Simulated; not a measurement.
# CdTe (F-43m): equation of state

How stiff is CdTe in PBE, and what volume does it want? The cell is scaled to several volumes.

Program: an electronic-structure code. These are calculated values, not measurements. Logs are shortened: lines on timing, memory, paths and dates and some standing lists are left out, and cuts for length are marked.

## Step 1: Starting point

Symmetry: F-43m, No. 216, cubic system. The conventional cell has a = 6.410 Å, b = 6.410 Å, c = 6.410 Å, α = 90.00°, β = 90.00°, γ = 90.00°. Around Te (site symmetry -43m) lie 4 Cd at 2.78 Å. Cd (site symmetry -43m) is surrounded by 4 Te at 2.78 Å.

## Step 2: Single point, PBE, 30.95 Å³/atom (volume scaled by 0.94)

input.yaml

```yaml
crystal:
  lattice:
    - [0.0, 3.1395734784, 3.1395734784]
    - [3.1395734784, 0.0, 3.1395734784]
    - [3.1395734784, 3.1395734784, 0.0]
  atoms:
    - { symbol: Te, position: [0.75, 0.75, 0.75] }
    - { symbol: Cd, position: [0.0, 0.0, 0.0] }
hamiltonian:
  xc: pbe
  pseudopotentials: { kind: paw }
kpoints:
  mp_grid: { grid: [7, 7, 7] }
scf:
  occupations: { method: fermi_dirac, width: 0.05 }
output:
  forces: true
  stress: true
  eigenvalues: true
  write_density: true
  write_potential: true
  elf: true
  volumetric_format: npy
```

Potentials or basis: built-in PAW.

Started as:

```sh
$ dft run input.yaml --threads 1 --pin off --max-ram 2560MiB --backend cpu --events-out ev --progress --plain --runs-dir out
```

Standard output:

```text
Warning: RAYON_NUM_THREADS=1 ignored (pool sized by the plan → 1); use --threads N
Engine: dft, aarch64-unknown-linux-gnu
Pseudopotentials: kind: paw
Pseudopotential: Te, paw, valence charge 16, recommended cutoff 420 eV (normal), Te.paw
Pseudopotential: Cd, paw, valence charge 20, recommended cutoff 420 eV (normal), Cd.paw
Functional definition: PBE
  parameter kappa = 0.804
  parameter beta = 0.06672455060314922
  exchange = pbe_x(kappa = kappa, mu = beta*pi^2/3)
  correlation = pbe_c(beta = beta)
Crystal: 2 atoms, lattice volume = 61.893 Å³
Basis set: ecut = 420 eV, 1243 PW (Γ), exchange–correlation on 60×60×60 points (8 copies of the dense FFT grid, shifted against one another)
Bands: 22, of which v1, the nominal top of the filled ones, is band 18 counted from 1 (17 counted from 0)
Symmetry: 24 space group operations
Space group: F-43m (ITA 216), of the structure as read, at distance tolerance 4.0e-5 Å
k-points: 20 of 343 (time reversal used)
Non-local potential: Te, projectors of the file, l = 0: 2, l = 1: 2, l = 2: 2, l = 3: 2
Non-local potential: Cd, projectors of the file, l = 0: 3, l = 1: 2, l = 2: 2, l = 3: 1
PAW form: soft (Blöchl's): semilocal exchange-correlation on the pseudo side does not see the compensation charge
PAW one-centre angular grid: Te, 590 points (default); XC on 64 Gauss nodes
PAW one-centre angular grid: Cd, 590 points (default); XC on 64 Gauss nodes
Initial density: superposition of atomic densities (neutral atoms: chi_scale 0, normalization atom), corrected by the library's trained network
Initial wavefunctions: pseudopotential atomic-orbital guess
Functional: x = pbe(κ = 0.804, μ = 0.2195149727645171), c = pbe(β = 0.06672455060314922)
SCF iter   1: F=—  HF=-15235.108154 eV  |F-HF|=—  |Δ(HF+E_count)|=         —  Δρ=1.27e-3  dr2=2.16e-3  ethr=1.77e-3  ⟨swp⟩=6.0  Hψ=2090  notcnv=0
preconditioner: auto → none  [insulator: Δε(μ)=1.051 eV  Ē_g=11.830 eV  σ=0.050 eV  W_gap=1.00  n_scr=14 (ndim 8)  ℏωp=20.0 eV  f_vac=0.160  D(μ)=0.00/eV (n_scr^D=0)  ε∞_Penn≈3.9]
SCF iter   2: F=—  HF=-15235.107697 eV  |F-HF|=—  |Δ(HF+E_count)|=   4.57e-4  Δρ=5.22e-4  dr2=1.68e-4  ethr=6.00e-6  ⟨swp⟩=2.2  Hψ=795  notcnv=0
SCF iter   3: F=—  HF=-15235.107714 eV  |F-HF|=—  |Δ(HF+E_count)|=   1.67e-5  Δρ=1.93e-4  dr2=2.31e-5  ethr=4.66e-7  ⟨swp⟩=2.2  Hψ=784  notcnv=0
SCF iter   4: F=—  HF=-15235.107738 eV  |F-HF|=—  |Δ(HF+E_count)|=   2.38e-5  Δρ=6.38e-5  dr2=2.14e-6  ethr=6.40e-8  ⟨swp⟩=2.0  Hψ=615  notcnv=0
iter 5 did not close the SCF: its close was put off for the readings that it lacked (scf_convergence_deferred on its scf_iter line)
SCF iter   5: F=-15235.107744 eV  HF=-15235.107744 eV  |F-HF|=2.30e-7  |Δ(HF+E_count)|=   6.28e-6  Δρ=1.32e-5  dr2=7.17e-8  ethr=5.95e-9  ⟨swp⟩=2.0  Hψ=620  notcnv=0
SCF iter   6: F=-15235.107744 eV  HF=-15235.107744 eV  |F-HF|=1.23e-9  |Δ(HF+E_count)|=   2.79e-7  Δρ=1.68e-6  dr2=9.98e-10  ethr=1.99e-10  ⟨swp⟩=7.4  Hψ=2837  notcnv=0
SCF 1 converged in 6 iterations: F = -15235.107744 eV  dr2 = 9.98e-10
SCF converged after 6 iterations
Free energy (F): -15235.107744 eV
Harris-Foulkes:  -15235.107744 eV  (|F-HF|=1.23e-9)
Internal energy: -15235.107744 eV  (E = F + TS)
E sigma→0 (E₀):  -15235.107744 eV
Entropy (-TS):   -0.000000 eV (-0.000 meV/atom)
Fermi energy:    9.447983 eV
--- Per-component energies (eV) ---
  E_band       = -749.071002
  E_kinetic    = 687.941536
  E_local      = -5209.555691  (includes V_loc(G=0)·N_el)
  E_nonlocal   = -276.835225
  E_hartree    = 2648.440214
  E_xc         = -302.398717
  E_vxc        = -327.667870  (∫ρ·V_xc dr)
  E_paw        = -8745.540270  (= ΣΔE_a)
  E_vpaw       = -919.835530  (= ΣTr[D̂ρ^β])
  E_aug_tail   = -0.000156  (compensation charges beyond the density's cutoff)
  E_ewald      = -4037.159435
  E_smearing   = -0.000000  (= −TS)
  E_closure    = 0.000000  (closes the sum)
  Σ components = -15235.107744   (vs F -15235.107744, Δ=0.00e0)
--- Forces (eV/Å), atoms counted from 1 ---
  atom   1  Te     0.00000000     0.00000000     0.00000000
  atom   2  Cd    -0.00000000     0.00000000     0.00000000
  max |Σ_I F_I| component: 1.02e-16 eV/Å
--- Stress (GPa, compression-positive) ---
        8.085458       0.000000       0.000000
       -0.000000       8.085458       0.000000
       -0.000000       0.000000       8.085458
  P = ⅓ Tr σ = 8.0855 GPa (80.855 kbar)
--- Band table (eV; the first three rows and the last of 20) ---
  k-point 0: bands = ["-93.5007", "-54.5649", "-54.5649", "-54.5649", "-27.3707", "-27.3707", "-27.3707", "-27.3586", "-27.3586", "-2.8804", "0.2319", "0.2319", "0.2319", "0.5705", "0.5705", "8.8865", "8.8865", "8.8865", "9.9504", "13.4262", "13.4262", "13.4262"]
  k-point 1: bands = ["-93.5007", "-54.5649", "-54.5649", "-54.5649", "-27.3707", "-27.3706", "-27.3706", "-27.3585", "-27.3585", "-2.7877", "0.2505", "0.2505", "0.2975", "0.5688", "0.5688", "7.3495", "8.6738", "8.6738", "10.8834", "13.5347", "13.7287", "13.7287"]
  k-point 2: bands = ["-93.5007", "-54.5650", "-54.5649", "-54.5649", "-27.3708", "-27.3704", "-27.3704", "-27.3584", "-27.3584", "-2.5779", "0.2877", "0.2877", "0.5371", "0.5708", "0.5708", "5.4544", "8.2718", "8.2718", "10.9925", "14.0849", "14.0849", "14.8488"]
  k-point 19: bands = ["-93.5007", "-54.5650", "-54.5650", "-54.5649", "-27.3709", "-27.3705", "-27.3699", "-27.3585", "-27.3581", "-2.2526", "0.3788", "0.4001", "0.5282", "0.5717", "1.2630", "4.2367", "5.9308", "6.7266", "12.6394", "13.8433", "14.9215", "15.6579"]
```

Run time: 3.4 s. Hardware: 1 thread of Arm Neoverse V2, shared host; peak memory 0.3 GiB.

Results:

| Quantity | Value |
| --- | --- |
| Free energy | -15235.1077 eV |
| Pressure | 8.1 GPa |
| Band gap on the k mesh | 1.06 eV, direct |

Caveat: odd divisions of the mesh miss points on the zone boundary, where band edges often lie, so the gap on the mesh can be too wide; spin-orbit coupling is left out, which moves the levels of the heavy elements.

## Step 3: Single point, PBE, 31.60 Å³/atom (volume scaled by 0.96)

input.yaml: that of step 2 with these lines changed.

```diff
@@ -2,5 +2,5 @@
   lattice:
-    - [0.0, 3.1395734784, 3.1395734784]
-    - [3.1395734784, 0.0, 3.1395734784]
-    - [3.1395734784, 3.1395734784, 0.0]
+    - [0.0, 3.1616838793, 3.1616838793]
+    - [3.1616838793, 0.0, 3.1616838793]
+    - [3.1616838793, 3.1616838793, 0.0]
   atoms:
```

Potentials or basis: built-in PAW.

Started as:

```sh
$ dft run input.yaml --threads 1 --pin off --max-ram 2560MiB --backend cpu --events-out ev --progress --plain --runs-dir out
```

Standard output:

```text
Warning: RAYON_NUM_THREADS=1 ignored (pool sized by the plan → 1); use --threads N
[... 9 set-up lines as earlier in the session ...]
Crystal: 2 atoms, lattice volume = 63.210 Å³
[... 40 lines left out ...]
  E_aug_tail   = -0.000180  (compensation charges beyond the density's cutoff)
  E_ewald      = -4008.926627
  E_smearing   = -0.000001  (= −TS)
  E_closure    = -0.000000  (closes the sum)
  Σ components = -15235.168283   (vs F -15235.168283, Δ=0.00e0)
--- Forces (eV/Å), atoms counted from 1 ---
  atom   1  Te     0.00000000    -0.00000000     0.00000000
  atom   2  Cd    -0.00000000     0.00000000     0.00000000
  max |Σ_I F_I| component: 1.02e-16 eV/Å
--- Stress (GPa, compression-positive) ---
        6.664703       0.000000      -0.000000
        0.000000       6.664703       0.000000
       -0.000000       0.000000       6.664703
  P = ⅓ Tr σ = 6.6647 GPa (66.647 kbar)
--- Band table (eV; the first three rows and the last of 20) ---
  k-point 0: bands = ["-93.7628", "-54.8266", "-54.8266", "-54.8266", "-27.6429", "-27.6429", "-27.6429", "-27.6318", "-27.6318", "-3.0699", "-0.0053", "-0.0053", "-0.0053", "0.3149", "0.3149", "8.5563", "8.5563", "8.5563", "9.5550", "13.1167", "13.1167", "13.1167"]
  k-point 1: bands = ["-93.7628", "-54.8266", "-54.8266", "-54.8266", "-27.6429", "-27.6428", "-27.6428", "-27.6318", "-27.6318", "-2.9813", "0.0122", "0.0122", "0.0592", "0.3133", "0.3133", "7.0427", "8.3529", "8.3529", "10.5000", "13.2034", "13.4105", "13.4105"]
  k-point 2: bands = ["-93.7628", "-54.8266", "-54.8266", "-54.8266", "-27.6430", "-27.6427", "-27.6427", "-27.6317", "-27.6317", "-2.7810", "0.0474", "0.0474", "0.2911", "0.3152", "0.3152", "5.1994", "7.9665", "7.9665", "10.6362", "13.7619", "13.7619", "14.4701"]
  k-point 19: bands = ["-93.7628", "-54.8267", "-54.8266", "-54.8266", "-27.6431", "-27.6427", "-27.6421", "-27.6317", "-27.6313", "-2.4701", "0.1344", "0.1536", "0.2753", "0.3167", "0.9732", "4.0189", "5.7061", "6.4778", "12.3038", "13.4781", "14.5674", "15.3232"]
```

Wall time 3.4 s (1 thread of Arm Neoverse V2, shared host); peak memory 0.31 GiB.

What came out:

- Free energy: -15235.1683 eV
- Pressure: 6.7 GPa
- Band gap on the k mesh: 1.00 eV, direct

Caveat: odd divisions of the mesh miss points on the zone boundary, where band edges often lie, so the gap on the mesh can be too wide; spin-orbit coupling is left out, which moves the levels of the heavy elements.

## Step 4: Single point, PBE, 32.26 Å³/atom (volume scaled by 0.98)

input.yaml

```yaml
crystal:
  lattice:
    - [0.0, 3.1834892848, 3.1834892848]
    - [3.1834892848, 0.0, 3.1834892848]
    - [3.1834892848, 3.1834892848, 0.0]
  atoms:
    - { symbol: Te, position: [0.75, 0.75, 0.75] }
    - { symbol: Cd, position: [0.0, 0.0, 0.0] }
hamiltonian:
  xc: pbe
  pseudopotentials: { kind: paw }
kpoints:
  mp_grid: { grid: [7, 7, 7] }
scf:
  occupations: { method: fermi_dirac, width: 0.05 }
output:
  forces: true
  stress: true
  eigenvalues: true
```

Started as:

```sh
$ dft run input.yaml --threads 1 --pin off --max-ram 2560MiB --backend cpu --events-out ev --progress --plain --runs-dir out
```

Wall time 2.5 s (1 thread of Arm Neoverse V2, shared host); peak memory 0.31 GiB.

The run converged. Its results:

```
Free energy            : -15235.2177 eV
Pressure               : 5.4 GPa
Band gap on the k mesh : 0.93 eV, direct
```

Caveat: odd divisions of the mesh miss points on the zone boundary, where band edges often lie, so the gap on the mesh can be too wide; spin-orbit coupling is left out, which moves the levels of the heavy elements.

## Step 5: Single point, PBE, 32.92 Å³/atom

input.yaml: that of step 4 with these lines changed.

```diff
@@ -2,5 +2,5 @@
   lattice:
-    - [0.0, 3.1834892848, 3.1834892848]
-    - [3.1834892848, 0.0, 3.1834892848]
-    - [3.1834892848, 3.1834892848, 0.0]
+    - [0.0, 3.205, 3.205]
+    - [3.205, 0.0, 3.205]
+    - [3.205, 3.205, 0.0]
   atoms:
@@ -19 +19,5 @@
   eigenvalues: true
+  write_density: true
+  write_potential: true
+  elf: true
+  volumetric_format: npy
```

Started as:

```sh
$ dft run input.yaml --threads 1 --pin off --max-ram 2560MiB --backend cpu --events-out ev --progress --plain --runs-dir out
```

It took 3.5 s on 1 thread of Arm Neoverse V2, shared host; peak memory 0.32 GiB.

The run converged. Its results:

```yaml
Free_energy: -15235.2572 eV
Pressure: 4.2 GPa
Band_gap_on_the_k_mesh: 0.87 eV, direct
```

Caveat: odd divisions of the mesh miss points on the zone boundary, where band edges often lie, so the gap on the mesh can be too wide; spin-orbit coupling is left out, which moves the levels of the heavy elements.

## Step 6: Single point, PBE, 33.58 Å³/atom (volume scaled by 1.02)

input.yaml: that of step 5 with these lines changed.

```diff
@@ -2,5 +2,5 @@
   lattice:
-    - [0.0, 3.205, 3.205]
-    - [3.205, 0.0, 3.205]
-    - [3.205, 3.205, 0.0]
+    - [0.0, 3.2262257841, 3.2262257841]
+    - [3.2262257841, 0.0, 3.2262257841]
+    - [3.2262257841, 3.2262257841, 0.0]
   atoms:
```

Potentials or basis: built-in PAW.

Started as:

```sh
$ dft run input.yaml --threads 1 --pin off --max-ram 2560MiB --backend cpu --events-out ev --progress --plain --runs-dir out
```

Run time: 3.6 s. Hardware: 1 thread of Arm Neoverse V2, shared host; peak memory 0.32 GiB.

Results (log left out):

```
Free energy            : -15235.2878 eV
Pressure               : 3.2 GPa
Band gap on the k mesh : 0.81 eV, direct
```

Caveat: odd divisions of the mesh miss points on the zone boundary, where band edges often lie, so the gap on the mesh can be too wide; spin-orbit coupling is left out, which moves the levels of the heavy elements.

## Step 7: Single point, PBE, 34.24 Å³/atom (volume scaled by 1.04)

input.yaml

```yaml
crystal:
  lattice:
    - [0.0, 3.2471758892, 3.2471758892]
    - [3.2471758892, 0.0, 3.2471758892]
    - [3.2471758892, 3.2471758892, 0.0]
  atoms:
    - { symbol: Te, position: [0.75, 0.75, 0.75] }
    - { symbol: Cd, position: [0.0, 0.0, 0.0] }
hamiltonian:
  xc: pbe
  pseudopotentials: { kind: paw }
kpoints:
  mp_grid: { grid: [7, 7, 7] }
scf:
  occupations: { method: fermi_dirac, width: 0.05 }
output:
  forces: true
  stress: true
  eigenvalues: true
```

Started as:

```sh
$ dft run input.yaml --threads 1 --pin off --max-ram 2560MiB --backend cpu --events-out ev --progress --plain --runs-dir out
```

It took 2.8 s on 1 thread of Arm Neoverse V2, shared host; peak memory 0.31 GiB.

It converged, with:

```
Free energy            : -15235.3103 eV
Pressure               : 2.3 GPa
Band gap on the k mesh : 0.75 eV, direct
```

Caveat: odd divisions of the mesh miss points on the zone boundary, where band edges often lie, so the gap on the mesh can be too wide; spin-orbit coupling is left out, which moves the levels of the heavy elements.

## Step 8: Single point, PBE, 34.90 Å³/atom (volume scaled by 1.06)

input.yaml: that of step 7 with these lines changed.

```diff
@@ -2,5 +2,5 @@
   lattice:
-    - [0.0, 3.2471758892, 3.2471758892]
-    - [3.2471758892, 0.0, 3.2471758892]
-    - [3.2471758892, 3.2471758892, 0.0]
+    - [0.0, 3.2678590959, 3.2678590959]
+    - [3.2678590959, 0.0, 3.2678590959]
+    - [3.2678590959, 3.2678590959, 0.0]
   atoms:
@@ -19 +19,5 @@
   eigenvalues: true
+  write_density: true
+  write_potential: true
+  elf: true
+  volumetric_format: npy
```

Started as:

```sh
$ dft run input.yaml --threads 1 --pin off --max-ram 2560MiB --backend cpu --events-out ev --progress --plain --runs-dir out
```

It took 4 s on 1 thread of Arm Neoverse V2, shared host; peak memory 0.33 GiB.

It converged, with:

```yaml
Free_energy: -15235.3257 eV
Pressure: 1.5 GPa
Band_gap_on_the_k_mesh: 0.70 eV, direct
```

Caveat: odd divisions of the mesh miss points on the zone boundary, where band edges often lie, so the gap on the mesh can be too wide; spin-orbit coupling is left out, which moves the levels of the heavy elements.

## Step 9: Equation of state, PBE

Potentials or basis: built-in PAW.

No new run: the results of the series are fitted here.

What came out:

```
Equilibrium volume : 36.25 Å³/atom (rough: see the caveat)
Bulk modulus       : 35 GPa (rough)
```

Energy against volume, from the lowest point:
```csv
volume (Å³/atom),energy (meV/atom)
30.947,108.96
31.605,78.69
32.263,53.96
32.922,34.21
33.580,18.92
34.239,7.67
34.897,0.00
```

Caveat: the minimum lies near or beyond the end of the volumes run. The run has no spin-orbit coupling, so splittings on Te are missing.
